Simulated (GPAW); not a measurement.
# NbW (Cmmm) in GPAW: convergence with density grid spacing (A)

Aim: find how far density grid spacing (A) must go before the results for NbW settle, at PBE. This setting moves, with any that are tied to it; all else stays.

All numbers are computed with GPAW 26.7.0; they aren't measurements. Logs are shortened: lines on timing, memory, paths and dates and some standing lists are left out, and cuts for length are marked. The log counts tension as positive stress, the text compression.

## (1) The crystal as given

The structure is orthorhombic, space group Cmmm (No. 65). Conventional cell: a = 3.235 Å, b = 4.547 Å, c = 4.598 Å, α = 90.00°, β = 90.00°, γ = 90.00°. Around W (site symmetry mmm) lie 4 W at 2.79 Å and 4 Nb at 2.81 Å. Nb (site symmetry mmm) has 4 Nb at 2.79 Å and 4 W at 2.81 Å as nearest neighbours.

The cell comes from a database or a generator and needn't be the stable form of this composition.

## (2) With density grid spacing (A) 0.24

Input file run.py:

```python
from ase.dft.bandgap import bandgap
from ase.io import read, write
from ase.units import GPa
from gpaw import GPAW, PW

atoms = read('POSCAR')

calc = GPAW(mode=PW(600),
            h=0.24,
            xc='PBE',
            kpts={'size': (8, 8, 5), 'gamma': True},
            occupations={'name': 'fermi-dirac', 'width': 0.05},
            nbands=26,
            convergence={'density': 1e-05, 'energy': 1e-05},
            maxiter=100,
            txt='gpaw.txt')
atoms.calc = calc
energy = atoms.get_potential_energy()
forces = atoms.get_forces()
stress = atoms.get_stress()
calc.write('gs.gpw')
write('result.traj', atoms)
print(f'Energy: {energy:.6f} eV')
print('Forces (eV/A):')
print(forces.round(4))
print('Stress (GPa):', (stress / GPa).round(3))
print('Fermi level:', round(calc.get_fermi_level(), 4), 'eV')
print(f'Gap: {bandgap(calc)[0]:.4f} eV, direct: {bandgap(calc, direct=True)[0]:.4f} eV')
```

Input file POSCAR:

```
NbW
1.0
    1.6174292500     -2.2736268592      0.0000000000
    1.6174292500      2.2736268592      0.0000000000
    0.0000000000      0.0000000000      4.5984946638
W Nb
1 1
Direct
    0.5000000000      0.5000000000      0.5000000000
    0.0000000000      0.0000000000      0.0000000000
```

Potentials or basis: GPAW PAW data sets (gpaw-data 1.2.1), pw.

Launch:

```sh
$ OMP_NUM_THREADS=1 python run.py
```

Run time: 21 s. Hardware: 1 thread of Arm Neoverse V1, shared host; peak memory 0.17 GiB.

What came out:

```yaml
Free_energy: -22.0383 eV
Pressure: 0.4 GPa
Band_gap_on_the_k_mesh: none (metal or under the smearing width)
```

## (3) With density grid spacing (A) 0.2

Changes to run.py since step 2:

```diff
@@ -8,3 +8,3 @@
 calc = GPAW(mode=PW(600),
-            h=0.24,
+            h=0.2,
             xc='PBE',
```

POSCAR is that of step 2.

Potentials or basis: GPAW PAW data sets (gpaw-data 1.2.1), pw.

Launch:

```sh
$ OMP_NUM_THREADS=1 python run.py
```

It took 26 s on 1 thread of Arm Neoverse V1, shared host; peak memory 0.17 GiB.

What came out:

| Quantity | Value |
| --- | --- |
| Free energy | -22.0385 eV |
| Pressure | 0.4 GPa |
| Band gap on the k mesh | none (metal or under the smearing width) |

## (4) With density grid spacing (A) 0.17

Changes to run.py since step 3:

```diff
@@ -8,3 +8,3 @@
 calc = GPAW(mode=PW(600),
-            h=0.2,
+            h=0.17,
             xc='PBE',
```

POSCAR is that of step 3.

Launch:

```sh
$ OMP_NUM_THREADS=1 python run.py
```

It took 41 s on 1 thread of Arm Neoverse V1, shared host; peak memory 0.18 GiB.

Results:

```yaml
Free_energy: -22.0388 eV
Pressure: 0.4 GPa
Band_gap_on_the_k_mesh: none (metal or under the smearing width)
```

## (5) With density grid spacing (A) 0.15

Changes to run.py since step 4:

```diff
@@ -8,3 +8,3 @@
 calc = GPAW(mode=PW(600),
-            h=0.17,
+            h=0.15,
             xc='PBE',
```

POSCAR is that of step 4.

Launch:

```sh
$ OMP_NUM_THREADS=1 python run.py
```

Run time: 36 s. Hardware: 1 thread of Arm Neoverse V1, shared host; peak memory 0.19 GiB.

It converged, with:

```
Free energy            : -22.0389 eV
Pressure               : 0.4 GPa
Band gap on the k mesh : none (metal or under the smearing width)
```

## (6) With density grid spacing (A) 0.13

Changes to run.py since step 5:

```diff
@@ -8,3 +8,3 @@
 calc = GPAW(mode=PW(600),
-            h=0.15,
+            h=0.13,
             xc='PBE',
```

POSCAR is that of step 5.

Potentials or basis: GPAW PAW data sets (gpaw-data 1.2.1), pw.

Launch:

```sh
$ OMP_NUM_THREADS=1 python run.py
```

Wall time 67 s (1 thread of Arm Neoverse V1, shared host); peak memory 0.22 GiB.

Results (log left out):

```yaml
Free_energy: -22.0389 eV
Pressure: 0.4 GPa
Band_gap_on_the_k_mesh: none (metal or under the smearing width)
```

## (7) With density grid spacing (A) 0.11

Changes to run.py since step 6:

```diff
@@ -8,3 +8,3 @@
 calc = GPAW(mode=PW(600),
-            h=0.13,
+            h=0.11,
             xc='PBE',
```

POSCAR is that of step 6.

Launch:

```sh
$ OMP_NUM_THREADS=1 python run.py
```

Wall time 98 s (1 thread of Arm Neoverse V1, shared host); peak memory 0.25 GiB.

The run converged. Its results:

* Free energy: -22.0390 eV
* Pressure: 0.4 GPa
* Band gap on the k mesh: none (metal or under the smearing width)

## (8) With density grid spacing (A) 0.09

Changes to run.py since step 7:

```diff
@@ -8,3 +8,3 @@
 calc = GPAW(mode=PW(600),
-            h=0.11,
+            h=0.09,
             xc='PBE',
```

POSCAR is that of step 7.

Potentials or basis: GPAW PAW data sets (gpaw-data 1.2.1), pw.

Launch:

```sh
$ OMP_NUM_THREADS=1 python run.py
```

gpaw.txt:

```text
__  _  _
 | _ |_)|_||  |
 |__||  | ||/\| - 26.7.0

Input parameters:
  mode=PW(ecut=600.0),
  convergence={'density': 1e-05, 'energy': 1e-05},
  h=0.09,
  kpts=MonkhorstPack(size=(8, 8, 5), gamma=True),
  maxiter=100,
  nbands=26,
  occupations=Occupations(name='fermi-dirac', width=0.05),
  xc=XC(name='PBE')

Diagonalizing LCAO Hamiltonian
Converting LCAO to pw mode

           W

       Nb

Atoms  # Å, Bohr magnetons
|   | symbol |        x |        y |        z |    initial magnetic moments |
|---|--------|----------|----------|----------|-----------------------------|
| 0 |      W | 1.617429 | 0.000000 | 2.299247 | ( 0.0000,  0.0000,  0.0000) |
| 1 |     Nb | 0.000000 | 0.000000 | 0.000000 | ( 0.0000,  0.0000,  0.0000) |

Unit cell  # Å
| periodic |        x |         y |        z |  lengths |     angles |
|----------|----------|-----------|----------|----------|------------|
|      yes | 1.617429 | -2.273627 | 0.000000 | 2.790243 |  90.000000 |
|      yes | 1.617429 |  2.273627 | 0.000000 | 2.790243 |  90.000000 |
|      yes | 0.000000 |  0.000000 | 4.598495 | 4.598495 | 109.144873 |

Number of symmetries: 8
Symmetry operations  # r_c * U_cc + t_c -> r_c
|   | kind |            matrix            |
|---|------|------------------------------|
| 0 |  E   |  1, 0, 0,  0, 1, 0,  0, 0, 1 |
| 1 |  σ   |  1, 0, 0,  0, 1, 0,  0, 0,-1 |
| 2 |  σ   |  0, 1, 0,  1, 0, 0,  0, 0, 1 |
| 3 |  C2  |  0, 1, 0,  1, 0, 0,  0, 0,-1 |
| 4 |  σ   |  0,-1, 0, -1, 0, 0,  0, 0, 1 |
| 5 |  C2  |  0,-1, 0, -1, 0, 0,  0, 0,-1 |
| 6 |  C2  | -1, 0, 0,  0,-1, 0,  0, 0, 1 |
| 7 |  i   | -1, 0, 0,  0,-1, 0,  0, 0,-1 |

BZ-sampling:
  Number of BZ points: 320
  Number of IBZ points: 63

  Monkhorst-Pack size: [8, 8, 5]
  Monkhorst-Pack shift: [0.0625, 0.0625, 0.0]

K-points  # in reciprocal-cell coordinates
|     |                                coordinates |     weight |
|-----|--------------------------------------------|------------|
|   0 | (  0.00000000,   0.00000000,   0.00000000) | 0.00312500 |
|   1 | (  0.00000000,   0.00000000,   0.20000000) | 0.00625000 |
|   2 | (  0.00000000,   0.00000000,   0.40000000) | 0.00625000 |
|   3 | (  0.12500000,  -0.12500000,   0.00000000) | 0.00625000 |
|   4 | (  0.12500000,  -0.12500000,   0.20000000) | 0.01250000 |
|   5 | (  0.12500000,  -0.12500000,   0.40000000) | 0.01250000 |
|   6 | (  0.12500000,   0.00000000,   0.00000000) | 0.01250000 |
|   7 | (  0.12500000,   0.00000000,   0.20000000) | 0.02500000 |
|   8 | (  0.12500000,   0.00000000,   0.40000000) | 0.02500000 |
|   9 | (  0.12500000,   0.12500000,   0.00000000) | 0.00625000 |
| ... |                                            |            |
|  62 | (  0.50000000,   0.50000000,   0.40000000) | 0.00625000 |

Plane wave coefficients: 1144
Cutoff: 600.0 eV

Spin-components: 1 (collinear spins)
Bands:           26
Projectors:      12
Spin-degeneracy: 2
Datatype:        complex128

Parallelization:
  kpt:    1
  domain: 1
  band:   1

Density:
  Valence electrons: 27.0
  Components: 1
  Grid points: [32 32 54]
  Charge: 0.0  # |e|

Potential:
  Grid points: [32 32 54]

species:
  W:
    name:    Tungsten
    Z:       74.0
    valence: 14
    core:    60
    charge:  0.0  # [|e|]
    compensation charges:
      type: gauss
      rc: 0.40  # [Å]
      lmax: 2
    cutoffs:
      filter: 2.36  # [Å]
      core: 3.02  # [Å]
    projectors
    | kind |    occ | energy [eV] | rcut [Å] |
    |------|--------|-------------|----------|
    |   5s |  2.000 |     -78.830 |    1.344 |
    |   6s |  2.000 |      -5.697 |    1.344 |
    |   5p |  6.000 |     -43.233 |    1.355 |
    |   6p |  0.000 |      -1.367 |    1.355 |
    |   5d |  4.000 |      -4.494 |    1.228 |
    |    d |        |      22.717 |    1.228 |

    Using partial waves for W as LCAO basis

  Nb:
    name:    Niobium
    Z:       41.0
    valence: 13
    core:    28
    charge:  0.0  # [|e|]
    compensation charges:
      type: gauss
      rc: 0.40  # [Å]
      lmax: 2
    cutoffs:
      filter: 2.35  # [Å]
      core: 1.51  # [Å]
    projectors
    | kind |    occ | energy [eV] | rcut [Å] |
    |------|--------|-------------|----------|
    |   4s |  2.000 |     -58.361 |    1.323 |
    |   5s |  1.000 |      -3.980 |    1.323 |
    |   4p |  6.000 |     -34.526 |    1.323 |
    |   5p |  0.000 |      -1.111 |    1.323 |
    |   4d |  4.000 |      -3.041 |    1.244 |
    |    d |        |      24.171 |    1.244 |

    Using partial waves for Nb as LCAO basis

Reference energy: -542677.819444  # eV

eigensolver:
  PPCG
  Converge bands: occupied
  niter=2

density mixing:
  MSR1-Mixer
  Pratt-step length: 0.05
  Maximum mixing coefficient: 0.75
  Old densities: 10
  SVD Regularization: 0.005
  Good broyden scale: 1.0
  Trust region scale: 1.0
  Backstep threshold: 4.0
  History deletion threshold: 6.0
  Fourier metric: weight=20.0, sigma=0.015

occupation numbers:
  Fermi-Dirac:
    width: 0.0500  # eV

poisson solver:
  ecut: 4800.0  # eV

xc functional:
  name: PBE with 2 nearest neighbor stencil

convergence criteria:
- Maximum integral of absolute [dens]ity change: 1e-05 electrons / valence electron
- Maximum [total energy] change in last 3 cyles: 1e-05 eV / valence electron
- Maximum integral of absolute [eigenst]ate change: 4e-08 eV^2 / valence electron
maximum number of iterations: 100

SCF iterations
|iter     | |      energy | eigst |  dens |
|---------|-|-------------|-------|-------|
|iter:   1| |  -23.089325 | -0.02 |       |
|iter:   2| |  -22.797241 | -2.46 | -1.10 |
|iter:   3| |  -22.178949 | -1.83 | -1.15 |
|iter:   4| |  -22.030666 | -2.17 | -1.45 |
|iter:   5| |  -22.033048 | -3.87 | -2.03 |
|iter:   6| |  -22.033733 | -4.29 | -2.25 |
|iter:   7| |  -22.033747 | -6.20 | -3.47 |
|iter:   8| |  -22.033748c| -7.18 | -3.97 |
|iter:   9| |  -22.033748c| -8.18c| -4.96 |
|iter:  10| |  -22.033748c| -8.71c| -5.45c|

Converged in 10 steps
Energy contributions relative to reference atoms: (reference = -542677.819444)

Energy contributions:
  Kinetic:           3.483015
  Coulomb:          -9.959397
  Zero:             -0.066071
  External:          0.000000
  Xc:              -15.486066
  Entropy:          -0.010457
  Spinorbit:         0.000000
  ----------------------------
  Free energy:     -22.038976
  Extrapolated:    -22.033748

dipole moment: (-11.834633, 0.000000, -16.823455)  # |e|*Ang

Fermi level: 12.604
Eigenvalues  # (at kpt = [0.000, 0.000, 0.000])
| band index |      eig [eV] | occ [0-2] |
|------------|---------------|-----------|
|          0 |       -60.710 |     2.000 |
|        ... |               |           |
|          6 |       -17.253 |     2.000 |
|          7 |       -17.031 |     2.000 |
|          8 |         5.018 |     2.000 |
|          9 |         8.148 |     2.000 |
|         10 |        10.223 |     2.000 |
|         11 |        12.456 |     1.900 |
[... 8 lines left out ...]
|         20 |        24.414 |     0.000 |
|         21 |        24.640 |     0.000 |
|        ... |               |           |
|         25 |        35.136 |     0.000 |

No gap
No difference between direct/indirect transitions

Forces  # eV/Ang
|        x |       y |       z |
|----------|---------|---------|
|  0.00000 | 0.00000 | 0.00000 |  # W    0
| -0.00000 | 0.00000 | 0.00000 |  # Nb   1

Stress tensor  # eV/Ang^3
|         x |         y |         z |
|-----------|-----------|-----------|
| -0.002783 |  0.000000 |  0.000000 |
|  0.000000 | -0.001335 |  0.000000 |
|  0.000000 |  0.000000 | -0.002946 |

# Writing to gs.gpw (mode='')
```

stdout:

```text
Energy: -22.033748 eV
Forces (eV/A):
[[ 0.  0.  0.]
 [-0.  0.  0.]]
Stress (GPa): [-0.446 -0.214 -0.472  0.     0.     0.   ]
Fermi level: 12.6036 eV
Gap: 0.0000 eV, direct: 0.0000 eV
```

Wall time 1.9 min (1 thread of Arm Neoverse V1, shared host); peak memory 0.33 GiB.

What came out:

```
Free energy            : -22.0390 eV
Pressure               : 0.4 GPa
Band gap on the k mesh : none (metal or under the smearing width)
```

## (9) The series at a glance

| density grid spacing (A) | energy less the tightest run, at zero smearing (meV/atom) | SCF cycles | CPU time (s) | peak memory (GiB) |
| --- | --- | --- | --- | --- |
| 0.24 | 0.32 | 10 | 21 | 0.17 |
| 0.2 | 0.22 | 10 | 26 | 0.17 |
| 0.17 | 0.09 | 10 | 41 | 0.18 |
| 0.15 | 0.05 | 10 | 36 | 0.19 |
| 0.13 | 0.02 | 10 | 67 | 0.22 |
| 0.11 | 0.01 | 10 | 98 | 0.25 |
| 0.09 | 0.00 | 10 | 120 | 0.33 |

Against the tightest run, the energy stays within 1 meV/atom from 0.24 on. The tightest run that finished is the yardstick and may itself not be fully converged.
